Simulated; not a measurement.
**BeS with a defect (Mn on a Be site): a single-point run**

Aim: the field gradients at the nuclei of BeS with a defect (Mn on a Be site), from a sound single-point run.

The COD entry's cell or inner coordinates are ideal or old and differ from later refinements, so a difference from it is no clean test against experiment.

Computed with an electronic-structure code (DFT, PBE, plane-wave PAW, default files, scalar-relativistic, unless a step's input says otherwise).

## (1) The structure to begin with

It takes space group F-43m (No. 216, cubic). Conventional cell: a = 14.550 Å, b = 14.550 Å, c = 14.550 Å, α = 90.00°, β = 90.00°, γ = 90.00°. Around Mn (site symmetry -43m) lie 4 S at 2.10 Å. Be (site symmetry m) has 4 S at 2.10 Å as nearest neighbours. Around Be (site symmetry 3m) lie 4 S at 2.10 Å. Be (site symmetry 2mm) has 4 S at 2.10 Å as nearest neighbours. Around S (site symmetry 3m) lie 1 Mn at 2.10 Å and 3 Be at 2.10 Å. Around S (site symmetry 2mm) lie 4 Be at 2.10 Å. S (site symmetry m) has 4 Be at 2.10 Å as nearest neighbours. Only part of the 10 independent sites is listed.

As a file:

```
CELL_PARAMETERS angstrom
0.00000 7.27500 7.27500
7.27500 0.00000 7.27500
7.27500 7.27500 0.00000
ATOMIC_POSITIONS crystal
Mn 0.00000 0.00000 0.00000
Be 0.00000 0.00000 0.33333
Be 0.00000 0.00000 0.66667
Be 0.00000 0.33333 0.00000
Be 0.00000 0.33333 0.33333
Be 0.00000 0.33333 0.66667
Be 0.00000 0.66667 0.00000
Be 0.00000 0.66667 0.33333
Be 0.00000 0.66667 0.66667
Be 0.33333 0.00000 0.00000
Be 0.33333 0.00000 0.33333
Be 0.33333 0.00000 0.66667
Be 0.33333 0.33333 0.00000
Be 0.33333 0.33333 0.33333
Be 0.33333 0.33333 0.66667
Be 0.33333 0.66667 0.00000
Be 0.33333 0.66667 0.33333
Be 0.33333 0.66667 0.66667
Be 0.66667 0.00000 0.00000
Be 0.66667 0.00000 0.33333
Be 0.66667 0.00000 0.66667
Be 0.66667 0.33333 0.00000
Be 0.66667 0.33333 0.33333
Be 0.66667 0.33333 0.66667
Be 0.66667 0.66667 0.00000
Be 0.66667 0.66667 0.33333
Be 0.66667 0.66667 0.66667
S 0.08333 0.08333 0.08333
S 0.08333 0.08333 0.41667
S 0.08333 0.08333 0.75000
S 0.08333 0.41667 0.08333
S 0.08333 0.41667 0.41667
S 0.08333 0.41667 0.75000
S 0.08333 0.75000 0.08333
S 0.08333 0.75000 0.41667
S 0.08333 0.75000 0.75000
S 0.41667 0.08333 0.08333
S 0.41667 0.08333 0.41667
S 0.41667 0.08333 0.75000
S 0.41667 0.41667 0.08333
S 0.41667 0.41667 0.41667
S 0.41667 0.41667 0.75000
S 0.41667 0.75000 0.08333
S 0.41667 0.75000 0.41667
S 0.41667 0.75000 0.75000
S 0.75000 0.08333 0.08333
S 0.75000 0.08333 0.41667
S 0.75000 0.08333 0.75000
S 0.75000 0.41667 0.08333
S 0.75000 0.41667 0.41667
S 0.75000 0.41667 0.75000
S 0.75000 0.75000 0.08333
S 0.75000 0.75000 0.41667
S 0.75000 0.75000 0.75000
```

## (2) The run

input.yaml reads:

```yaml
crystal:
  lattice:
    - [0.0, 7.275, 7.275]
    - [7.275, 0.0, 7.275]
    - [7.275, 7.275, 0.0]
  atoms:
    - { symbol: Mn, position: [0.0, 0.0, 0.0], spin: 5.0 }
    - { symbol: Be, position: [0.0, 0.0, 0.3333333333] }
    - { symbol: Be, position: [0.0, 0.0, 0.6666666667] }
    - { symbol: Be, position: [0.0, 0.3333333333, 0.0] }
    - { symbol: Be, position: [0.0, 0.3333333333, 0.3333333333] }
    - { symbol: Be, position: [0.0, 0.3333333333, 0.6666666667] }
    - { symbol: Be, position: [0.0, 0.6666666667, 0.0] }
    - { symbol: Be, position: [0.0, 0.6666666667, 0.3333333333] }
    - { symbol: Be, position: [0.0, 0.6666666667, 0.6666666667] }
    - { symbol: Be, position: [0.3333333333, 0.0, 0.0] }
    - { symbol: Be, position: [0.3333333333, 0.0, 0.3333333333] }
    - { symbol: Be, position: [0.3333333333, 0.0, 0.6666666667] }
    - { symbol: Be, position: [0.3333333333, 0.3333333333, 0.0] }
    - { symbol: Be, position: [0.3333333333, 0.3333333333, 0.3333333333] }
    - { symbol: Be, position: [0.3333333333, 0.3333333333, 0.6666666667] }
    - { symbol: Be, position: [0.3333333333, 0.6666666667, 0.0] }
    - { symbol: Be, position: [0.3333333333, 0.6666666667, 0.3333333333] }
    - { symbol: Be, position: [0.3333333333, 0.6666666667, 0.6666666667] }
    - { symbol: Be, position: [0.6666666667, 0.0, 0.0] }
    - { symbol: Be, position: [0.6666666667, 0.0, 0.3333333333] }
    - { symbol: Be, position: [0.6666666667, 0.0, 0.6666666667] }
    - { symbol: Be, position: [0.6666666667, 0.3333333333, 0.0] }
    - { symbol: Be, position: [0.6666666667, 0.3333333333, 0.3333333333] }
    - { symbol: Be, position: [0.6666666667, 0.3333333333, 0.6666666667] }
    - { symbol: Be, position: [0.6666666667, 0.6666666667, 0.0] }
    - { symbol: Be, position: [0.6666666667, 0.6666666667, 0.3333333333] }
    - { symbol: Be, position: [0.6666666667, 0.6666666667, 0.6666666667] }
    - { symbol: S, position: [0.0833333333, 0.0833333333, 0.0833333333] }
    - { symbol: S, position: [0.0833333333, 0.0833333333, 0.4166666667] }
    - { symbol: S, position: [0.0833333333, 0.0833333333, 0.75] }
    - { symbol: S, position: [0.0833333333, 0.4166666667, 0.0833333333] }
    - { symbol: S, position: [0.0833333333, 0.4166666667, 0.4166666667] }
    - { symbol: S, position: [0.0833333333, 0.4166666667, 0.75] }
    - { symbol: S, position: [0.0833333333, 0.75, 0.0833333333] }
    - { symbol: S, position: [0.0833333333, 0.75, 0.4166666667] }
    - { symbol: S, position: [0.0833333333, 0.75, 0.75] }
    - { symbol: S, position: [0.4166666667, 0.0833333333, 0.0833333333] }
    - { symbol: S, position: [0.4166666667, 0.0833333333, 0.4166666667] }
    - { symbol: S, position: [0.4166666667, 0.0833333333, 0.75] }
    - { symbol: S, position: [0.4166666667, 0.4166666667, 0.0833333333] }
    - { symbol: S, position: [0.4166666667, 0.4166666667, 0.4166666667] }
    - { symbol: S, position: [0.4166666667, 0.4166666667, 0.75] }
    - { symbol: S, position: [0.4166666667, 0.75, 0.0833333333] }
    - { symbol: S, position: [0.4166666667, 0.75, 0.4166666667] }
    - { symbol: S, position: [0.4166666667, 0.75, 0.75] }
    - { symbol: S, position: [0.75, 0.0833333333, 0.0833333333] }
    - { symbol: S, position: [0.75, 0.0833333333, 0.4166666667] }
    - { symbol: S, position: [0.75, 0.0833333333, 0.75] }
    - { symbol: S, position: [0.75, 0.4166666667, 0.0833333333] }
    - { symbol: S, position: [0.75, 0.4166666667, 0.4166666667] }
    - { symbol: S, position: [0.75, 0.4166666667, 0.75] }
    - { symbol: S, position: [0.75, 0.75, 0.0833333333] }
    - { symbol: S, position: [0.75, 0.75, 0.4166666667] }
    - { symbol: S, position: [0.75, 0.75, 0.75] }
magnetization:
  spin_polarized: true
kpoints:
  mp_grid: { grid: [2, 2, 2] }
scf:
  occupations: { method: gaussian, width: 5.0 }
  max_iter: 60
hamiltonian:
  xc: pbe
  pseudopotentials: { kind: paw }
output:
  forces: true
  stress: true
  populations: true
  efg:
    quadrupole_moments_barn: { Mn: 0.33, Be: 0.05288, S: -0.0694 }
    contact_densities: true
```

Run with:

```
$ dft run input.yaml --threads 1 --pin off --max-ram 3072MiB --backend cpu --events-out ev --progress --plain --runs-dir out
```

**Question.** How will this run end, and is anything wrong with its input?

The program finished normally, with warnings (open shared shell at semilocal close, seeded moment not kept, slots ram shed). It gives a largest force of 2.7 eV/Å, which is large; a structure far from rest gives such values too, whatever the setting.

Look at the input: scf.occupations.method is gaussian; scf.occupations.width is 5.0. The width is far wider than usual, so occupations near the Fermi level are blurred and the entropy term grows.

Run again and compare: set scf.occupations.method to fermi_dirac and scf.occupations.width to 0.01.

Of two timed runs behind this (inputs of 54 atoms), the shorter took 2.3 min of wall time and the longer 6.8 min, on one thread of Arm Neoverse V1. The hosts were shared, so the times are rough. The program was a development build.
